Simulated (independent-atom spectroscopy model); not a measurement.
Cs₃AuO: microprobe k-ratios

Material: Cs₃AuO, density 5.422 g/cm³ (from a cell in the Crystallography Open Database). k-ratios are calculated against notional pure-element standards by Monte Carlo with 8000 tracks; absorption is included, secondary fluorescence is not, and H to Be give no line. Absorption of lines under 1 keV comes from tables that are poor there, so their k-ratios are uncertain by tens of per cent; lines near an edge of the matrix are ill-defined too.

Beam 15 keV at normal incidence, take-off angle 40°.

```tsv
line	mass share (%)	k-ratio	k / mass fraction	escaping fraction	mean depth (nm)
Cs Lα	65.2	0.626	0.96	0.88	280
Au Mα	32.2	0.264	0.82	0.67	330
O Kα	2.6	0.00678	0.26	0.12	370
```

Run: 2.0 s of CPU time on 1 thread of Intel(R) Xeon(R) Processor @ 2.60GHz (shared host), peak memory 0.87 GiB. The time includes the standards where they had not yet been cached.
